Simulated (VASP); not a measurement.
# FeSi2 (Linzhiite) (P4/mmm) in VASP: notebook

One crystal, FeSi2 (Linzhiite), is run at these levels: r2SCAN; tasks: single point.

Everything below comes from runs of VASP 6.6.1. Logs are shortened: lines on timing, memory, paths and dates and some standing lists are left out, and cuts for length are marked.

**1. The structure**

The structure is tetragonal, space group P4/mmm (No. 123). The conventional cell has a = 2.684 Å, b = 2.684 Å, c = 5.128 Å, α = 90.00°, β = 90.00°, γ = 90.00°. Fe (site symmetry 4/mmm) has 8 Si at 2.35 Å and 4 Fe at 2.68 Å as nearest neighbours. Around Si (site symmetry 4mm) lie 4 Fe at 2.35 Å and 5 Si at 2.36 to 2.68 Å.

**2. Single point, r2SCAN, collinear spin, ferromagnetic start**

Contents of INCAR:

```
  PREC = Accurate
  ENCUT = 250
  EDIFF = 1E-6
  ISMEAR = 0
  SIGMA = 0.05
  LREAL = False
  LASPH = True
  NELM = 100
  ALGO = Normal
  ISIF = 2
  LWAVE = False
  LCHARG = False
  ISPIN = 2
  MAGMOM = 3 0 0
  LORBIT = 11
  LMAXMIX = 4
  METAGGA = R2SCAN
  LMIXTAU = True
  NBANDS = 19
  ADDGRID = False
```

Contents of KPOINTS:

```
regular mesh
0
Gamma
  4 4 2
```

Contents of POSCAR:

```
FeSi2
1.0
    2.6840000000      0.0000000000      0.0000000000
    0.0000000000      2.6840000000      0.0000000000
    0.0000000000      0.0000000000      5.1280000000
Fe Si
1 2
Direct
    0.0068590000      0.0204640000     -0.0048590000
    0.4922930000      0.4837960000      0.7126410000
    0.5107380000      0.4855670000      0.2782310000
```

Potentials or basis: VASP PAW PBE potentials, release 64 (Fe, Si).

On the command line:

```
cat potpaw_PBE.64/Fe/POTCAR potpaw_PBE.64/Si/POTCAR > POTCAR
mpirun -np 1 vasp_std > vasp.out
```

OUTCAR:

```text
PREC = Accurate
   ENCUT = 250
   EDIFF = 1E-6
   ISMEAR = 0
   LREAL = False
   LASPH = True
   NELM = 100
   ISIF = 2
   ISPIN = 2
   LORBIT = 11
   METAGGA = R2SCAN

 Found     20 irreducible k-points:

 Following reciprocal coordinates:
            Coordinates               Weight
  0.000000  0.000000  0.000000      1.000000
  0.250000  0.000000  0.000000      2.000000
  0.000000  0.250000  0.000000      2.000000
  0.500000  0.000000  0.000000      1.000000
  0.000000  0.500000  0.000000      1.000000
  0.250000  0.250000  0.000000      2.000000
   k-points           NKPTS =     20   k-points in BZ     NKDIM =     20   number of bands    NBANDS=     19
   number of dos      NEDOS =    301   number of ions     NIONS =      3
   total plane-waves  NPLWV =   5488
   dimension x,y,z NGX =    14 NGY =   14 NGZ =   28
   dimension x,y,z NGXF=    28 NGYF=   28 NGZF=   56
   ions per type =               1   2
   NGX,Y,Z   is equivalent  to a cutoff of   8.67,  8.67,  9.08 a.u.
   NGXF,Y,Z  is equivalent  to a cutoff of  17.34, 17.34, 18.15 a.u.
 SYSTEM =  unknown system
   PREC   = accura    normal or accurate (medium, high low for compatibility)
   ISTART =      0    job   : 0-new  1-cont  2-samecut
   ICHARG =      2    charge: 1-file 2-atom 10-const
   ISPIN  =      2    spin polarized calculation?
   LNONCOLLINEAR =      F non collinear calculations
   LSORBIT =      F    spin-orbit coupling
   LASPH  =      T    aspherical Exc in radial PAW
   ENCUT  =  250.0 eV  18.37 Ry    4.29 a.u.   3.46  3.46  6.61*2*pi/ulx,y,z
   NELM   =    100;   NELMIN=  2; NELMDL= -5     # of ELM steps
   EDIFF  = 0.1E-05   stopping-criterion for ELM
[... 8 lines left out ...]
   TEBEG  =    0.0;   TEEND  =   0.0 temperature during run
   PSTRESS=    0.0 pullay stress
   NELECT =      16.0000    total number of electrons
   NUPDOWN=      -1.0000    fix difference up-down
   EMIN   =  10.00;   EMAX   =-10.00  energy-range for DOS
   EFERMI =   0.00;   METHOD = LEGACY
   ISMEAR =     0;   SIGMA  =   0.05  broadening in eV -4-tet -1-fermi 0-gaus
   EFERMI_NEDOS =   21; number of points for ismear=-14 and -15
   IALGO  =     38    algorithm
   IMIX   =      4    mixing-type and parameters
     AMIX     =   0.40;   BMIX     =  1.00
     AMIX_MAG =   1.60;   BMIX_MAG =  1.00
  volume/ion in A,a.u.               =      12.31        83.10
  Fermi-wavevector in a.u.,A,eV,Ry     =   1.238636  2.340683 20.874330  1.534220
  Thomas-Fermi vector in A             =   2.373153
   LORBIT       =     11    0 simple, 1 ext, 2 COOP (PROOUT), +10 PAW based schemes
   METAGGA = R2SCAN    functional components
   LHFCALC =     F    Hartree Fock is set to
   AEXX    =    0.0000 exact exchange contribution
   IVDW    =     0    specifies the selected vdW correction
   LEPSILON=     F    determine dielectric tensor
   LRPA    =     F    only Hartree local field effects (RPA)
 spin polarized calculation
 Gauss-broadening in eV      SIGMA  =   0.05
  energy-cutoff  :      250.00
  volume of cell :       36.94
 maximum number of plane-waves:       345
 NGX is ok and might be reduce to    14
   NGX =  7   NGY =  7   NGZ = 13

 number of electron      16.0000005 magnetization       0.3750188

 Free energy of the ion-electron system (eV)
  ---------------------------------------------------
  ext. energy  EPLUGINS =         0.00000000
  ---------------------------------------------------
  free energy    TOTEN  =       -32.17478003 eV

  energy without entropy =      -32.17454915  energy(sigma->0) =      -32.17466459

 E-fermi :   9.9211     XC(G=0): -12.8178

 val. band max:        9.8568899766   @ k =   0.5000   0.5000   0.5000
 cond. band min:       9.9949512726   @ k =  -0.2500   0.5000   0.0000
 fundamental gap:      0.1380612960
 Fermi energy:         9.9211083352

 spin component 1

 k-point     1 :       0.0000    0.0000    0.0000
  band No.  band energies     occupation
      1      -4.7461      1.00000
      2       0.3766      1.00000
      3       1.5367      1.00000
      4       6.3666      1.00000
      5       7.9112      1.00000
      6       8.3752      1.00000
      7       8.4000      1.00000
      8       9.2439      1.00000
      9      14.8522      0.00000
     10      14.8757      0.00000
     11      17.0174      0.00000
     12      17.0924      0.00000
     13      18.0987      0.00000
     14      18.7368      0.00000
     15      20.1974      0.00000
     16      20.2267      0.00000
     17      21.9870      0.00000
     18      22.0107      0.00000
     19      25.2807      0.00000

 k-point     2 :       0.2500    0.0000    0.0000
  band No.  band energies     occupation
      1      -3.4415      1.00000
      2       1.2945      1.00000
      3       2.7728      1.00000
      4       5.6282      1.00000
      5       7.4021      1.00000
      6       7.5756      1.00000
      7       8.4934      1.00000
      8       8.6147      1.00000
      9      10.0374      0.00050
     10      13.9276      0.00000
     11      15.8111      0.00000
     12      16.3471      0.00000
     13      18.0466      0.00000
     14      18.4621      0.00000
     15      20.6570      0.00000
     16      22.8072      0.00000
     17      23.5287      0.00000
     18      23.8244      0.00000
     19      26.9071      0.00000

 k-point     3 :       0.0000    0.2500    0.0000
  band No.  band energies     occupation
      1      -3.4422      1.00000
      2       1.2988      1.00000
      3       2.7700      1.00000
      4       5.6228      1.00000
      5       7.4328      1.00000
      6       7.5845      1.00000
      7       8.4985      1.00000
      8       8.5726      1.00000
      9      10.0327      0.00080
     10      13.9104      0.00000
     11      15.8310      0.00000
     12      16.3142      0.00000
     13      18.0698      0.00000
     14      18.4502      0.00000
     15      20.7041      0.00000
     16      22.8741      0.00000
     17      23.4642      0.00000
     18      23.7893      0.00000
     19      26.9598      0.00000

 k-point     4 :       0.5000    0.0000    0.0000
  band No.  band energies     occupation
      1      -0.5505      1.00000
      2       1.5768      1.00000
      3       2.8088      1.00000
      4       5.1321      1.00000
      5       5.9466      1.00000
      6       6.6769      1.00000
      7       7.9188      1.00000
      8       8.8165      1.00000
      9       9.7718      0.99999
     10      11.4222      0.00000
     11      12.2847      0.00000
     12      18.2787      0.00000
     13      18.7689      0.00000
     14      21.0104      0.00000
     15      21.4745      0.00000
     16      22.2424      0.00000
     17      24.2038      0.00000
     18      25.6225      0.00000
     19      26.2895      0.00000

 k-point     5 :       0.0000    0.5000    0.0000
  band No.  band energies     occupation
      1      -0.5534      1.00000
      2       1.5777      1.00000
      3       2.8249      1.00000
      4       5.1227      1.00000
      5       5.9534      1.00000
      6       6.6922      1.00000
      7       7.9041      1.00000
      8       8.7737      1.00000
      9       9.7657      0.99999
     10      11.4345      0.00000
     11      12.2904      0.00000
     12      18.3372      0.00000
     13      18.7382      0.00000
     14      20.9922      0.00000
     15      21.4588      0.00000
     16      22.1927      0.00000
     17      24.2216      0.00000
     18      25.8095      0.00000
     19      26.1179      0.00000

 k-point     6 :       0.2500    0.2500    0.0000
  band No.  band energies     occupation
      1      -2.1868      1.00000
      2       2.2157      1.00000
      3       3.7342      1.00000
      4       6.2192      1.00000
      5       6.6989      1.00000
      6       6.8844      1.00000
      7       8.1571      1.00000
      8       9.0977      1.00000
      9       9.8097      0.99918
     10      11.7944      0.00000
     11      14.4257      0.00000
     12      15.2054      0.00000
     13      16.7600      0.00000
     14      17.2839      0.00000
     15      19.7307      0.00000
     16      19.8182      0.00000
     17      22.5586      0.00000
     18      23.8740      0.00000
     19      27.4437      0.00000

 [... further k-points ...]

 spin component 2

 k-point     1 :       0.0000    0.0000    0.0000
  band No.  band energies     occupation
      1      -4.7069      1.00000
      2       0.3382      1.00000
      3       1.6233      1.00000
      4       7.0146      1.00000
      5       8.4159      1.00000
      6       8.6564      1.00000
      7       8.6747      1.00000
      8       9.4407      1.00000
      9      14.8717      0.00000
     10      14.8983      0.00000
     11      17.0558      0.00000
     12      17.4215      0.00000
     13      18.1681      0.00000
     14      18.7681      0.00000
     15      20.2373      0.00000
     16      20.2650      0.00000
     17      22.0203      0.00000
     18      22.0456      0.00000
     19      25.3090      0.00000

 k-point     2 :       0.2500    0.0000    0.0000
  band No.  band energies     occupation
      1      -3.3986      1.00000
      2       1.2709      1.00000
      3       2.8523      1.00000
      4       5.8990      1.00000
      5       7.5634      1.00000
      6       8.0966      1.00000
      7       8.6672      1.00000
      8       8.8963      1.00000
      9      10.5997      0.00000
     10      14.0690      0.00000
     11      15.9810      0.00000
     12      16.4061      0.00000
     13      18.1261      0.00000
     14      18.5124      0.00000
     15      20.6734      0.00000
     16      22.9016      0.00000
     17      23.5697      0.00000
     18      23.8454      0.00000
     19      26.9332      0.00000

 k-point     3 :       0.0000    0.2500    0.0000
  band No.  band energies     occupation
      1      -3.3994      1.00000
      2       1.2746      1.00000
      3       2.8500      1.00000
      4       5.8936      1.00000
      5       7.5910      1.00000
      6       8.1080      1.00000
      7       8.6647      1.00000
      8       8.8630      1.00000
      9      10.5949      0.00000
     10      14.0491      0.00000
     11      16.0141      0.00000
     12      16.3595      0.00000
     13      18.1507      0.00000
     14      18.4997      0.00000
     15      20.7223      0.00000
     16      22.9740      0.00000
     17      23.4998      0.00000
     18      23.8103      0.00000
     19      26.9812      0.00000

 k-point     4 :       0.5000    0.0000    0.0000
  band No.  band energies     occupation
      1      -0.4946      1.00000
      2       1.6309      1.00000
      3       2.8507      1.00000
      4       5.1573      1.00000
      5       5.9008      1.00000
      6       7.1698      1.00000
      7       8.0673      1.00000
      8       9.1166      1.00000
      9      10.4866      0.00000
     10      11.6889      0.00000
     11      12.7710      0.00000
     12      18.2553      0.00000
     13      18.8394      0.00000
     14      21.0738      0.00000
     15      21.4639      0.00000
     16      22.2570      0.00000
     17      24.2583      0.00000
     18      25.6239      0.00000
     19      26.3146      0.00000

 k-point     5 :       0.0000    0.5000    0.0000
  band No.  band energies     occupation
      1      -0.4990      1.00000
      2       1.6332      1.00000
      3       2.8646      1.00000
      4       5.1537      1.00000
      5       5.9088      1.00000
      6       7.1773      1.00000
      7       8.0527      1.00000
      8       9.0773      1.00000
      9      10.4774      0.00000
     10      11.6977      0.00000
     11      12.7820      0.00000
     12      18.3109      0.00000
     13      18.8107      0.00000
     14      21.0555      0.00000
     15      21.4435      0.00000
     16      22.2076      0.00000
     17      24.2789      0.00000
     18      25.8173      0.00000
     19      26.1335      0.00000

 k-point     6 :       0.2500    0.2500    0.0000
  band No.  band energies     occupation
      1      -2.1439      1.00000
      2       2.2066      1.00000
      3       3.8072      1.00000
      4       6.5177      1.00000
      5       6.8704      1.00000
      6       6.9742      1.00000
      7       8.5712      1.00000
      8       9.3288      1.00000
      9      10.3965      0.00000
     10      12.0770      0.00000
     11      14.5800      0.00000
     12      15.2191      0.00000
     13      16.9991      0.00000
     14      17.3656      0.00000
     15      19.7763      0.00000
     16      19.8448      0.00000
     17      22.5967      0.00000
     18      23.8395      0.00000
     19      27.5139      0.00000

 [... further k-points ...]

------------------------ aborting loop because EDIFF is reached ----------------------------------------

  FORCE on cell =-STRESS in cart. coord.  units (eV):
  Direction    XX          YY          ZZ          XY          YZ          ZX
  --------------------------------------------------------------------------------------
  -------------------------------------------------------------------------------------
  Total       -0.8604736     -0.8890729     -1.0251932      0.0485206     -0.0313603     -0.2483269
  in kB      -37.3194359    -38.5598146    -44.4634603      2.1043791     -1.3601222    -10.7701390
  external PRESSURE =     -40.1142369 kB  Pullay stress =       0.0000000 kB

 VOLUME and BASIS-vectors are now :
 -----------------------------------------------------------------------------
  energy-cutoff  :      250.00
  volume of cell :       36.94
      direct lattice vectors                 reciprocal lattice vectors
     2.684000000  0.000000000  0.000000000     0.372578241  0.000000000  0.000000000
     0.000000000  2.684000000  0.000000000     0.000000000  0.372578241  0.000000000
     0.000000000  0.000000000  5.128000000     0.000000000  0.000000000  0.195007800

 POSITION                                       TOTAL-FORCE (eV/Angst)
 -----------------------------------------------------------------------------------
      0.01841      0.05493      5.10308        -0.111901     -0.718601      0.035269
      1.32131      1.29851      3.65442         0.156225      0.371894      1.652519
      1.37082      1.30326      1.42677        -0.044323      0.346707     -1.687789
 -----------------------------------------------------------------------------------
    total drift:                               -0.000687     -0.003296     -0.003347

  FREE ENERGIE OF THE ION-ELECTRON SYSTEM (eV)
  ---------------------------------------------------
  free  energy   TOTEN  =       -32.1747800340 eV

  energy  without entropy=      -32.1745491506  energy(sigma->0) =      -32.17466459

 total charge

# of ion       s       p       d       tot
------------------------------------------
    1        0.450   0.685   6.649   7.784
    2        0.726   0.940   0.000   1.666
    3        0.726   0.939   0.000   1.665
--------------------------------------------------
tot          1.901   2.565   6.649  11.115

 magnetization (x)

# of ion       s       p       d       tot
------------------------------------------
    1       -0.002  -0.010   0.354   0.342
    2       -0.004   0.004   0.000   0.000
    3       -0.003   0.004   0.000   0.000
--------------------------------------------------
tot         -0.009  -0.002   0.354   0.342
```

It took 20 s on 1 thread of Intel Xeon 6975P-C (Granite Rapids), shared host; peak memory 0.12 GiB.

The run converged, but a check on its numbers failed (symmetry, net force, bounds or a known fault of this set-up), so they aren't taken as properties of the crystal.

Caveat: the k mesh is coarse (spacing up to 0.61 Å⁻¹), so the values aren't converged; the cutoff lies under the usual one of these potentials, so the numbers hold a large basis-set error; the PAW data sets were made with another functional, which shifts forces and pressure a little.

**3. Single point, r2SCAN, collinear spin, ferromagnetic start**

INCAR: that of step 2 with these lines changed.

```diff
@@ -1,3 +1,3 @@
   PREC = Accurate
-  ENCUT = 250
+  ENCUT = 400
   EDIFF = 1E-6
```

Contents of KPOINTS:

```
regular mesh
0
Gamma
  3 3 2
```

Contents of POSCAR:

```
FeSi2
1.0
    2.6840000000      0.0000000000      0.0000000000
    0.0000000000      2.6840000000      0.0000000000
    0.0000000000      0.0000000000      5.1280000000
Fe Si
1 2
Direct
    0.0000000000      0.0000000000      0.0000000000
    0.5000000000      0.5000000000      0.7300000000
    0.5000000000      0.5000000000      0.2700000000
```

Potentials or basis: VASP PAW PBE potentials, release 64 (Fe, Si).

On the command line:

```
cat potpaw_PBE.64/Fe/POTCAR potpaw_PBE.64/Si/POTCAR > POTCAR
mpirun -np 1 vasp_std > vasp.out
```

Run time: 16 s. Hardware: 1 thread of Intel Xeon 6975P-C (Granite Rapids), shared host; peak memory 0.14 GiB.

The run converged, but some of its settings lie outside the range that counts as converged, so its numbers aren't taken as properties of the crystal.

Results:

| Item | Value |
| --- | --- |
| Free energy | -32.4121 eV |
| Pressure | 1.9 GPa |
| Largest force | 0.859 eV/Å |
| Band gap on the k mesh | none (metal or under the smearing width) |
| Net moment | 0.44 μB per cell |
| Site moments | Fe +0.46; Si -0.01 μB |
| Valence electrons inside the program's atomic spheres | Fe 7.87; Si 1.65 |

Caveat: the k mesh is coarse (spacing up to 0.78 Å⁻¹), so the values aren't converged; the PAW data sets were made with another functional, which shifts forces and pressure a little.

**4. Single point, r2SCAN, collinear spin, ferromagnetic start**

INCAR is that of step 3.

KPOINTS is that of step 3.

Contents of POSCAR:

```
FeSi2
1.0
    2.6840000000      0.0000000000      0.0000000000
    0.0000000000      2.6840000000      0.0000000000
    0.0000000000      0.0000000000      5.1280000000
Fe Si
1 2
Direct
    0.0068590000      0.0204640000     -0.0048590000
    0.4922930000      0.4837960000      0.7126410000
    0.5107380000      0.4855670000      0.2782310000
```

On the command line:

```
cat potpaw_PBE.64/Fe/POTCAR potpaw_PBE.64/Si/POTCAR > POTCAR
mpirun -np 1 vasp_std > vasp.out
```

It took 21 s on 1 thread of Intel Xeon 6975P-C (Granite Rapids), shared host; peak memory 0.15 GiB.

These settings aren't checked as converged: the numbers below hold their error.

Results:

```yaml
Free_energy: -32.3464 eV
Pressure: 1.0 GPa
Largest_force: 1.333 eV/Å
Band_gap_on_the_k_mesh: none (metal or under the smearing width)
Net_moment: 0.44 μB per cell
Site_moments: Fe +0.47; Si -0.01 μB
Valence_electrons_inside_the_program's_atomic_spheres: Fe 7.75; Si 1.66
```

Caveat: the k mesh is coarse (spacing up to 0.78 Å⁻¹), so the values aren't converged; the PAW data sets were made with another functional, which shifts forces and pressure a little.

**5. The reference run**

An earlier run on the cell as given: functional PBEsol; potentials or basis VASP PAW PBE potentials, release 64 (Fe, Si); cutoff 520 eV; k mesh 10 × 10 × 5; occupations fermi-dirac, width 0.05 eV; collinear spin, ferromagnetic start; starting moments [3.0, 0.0, 0.0] μB.

* Pressure: -1.2 GPa
* Largest force: 0.272 eV/Å
* Band gap on the k mesh: none (metal or under the smearing width)
* Net moment: 0.00 μB per cell
* Valence electrons inside the program's atomic spheres: Fe 7.88; Si 1.63
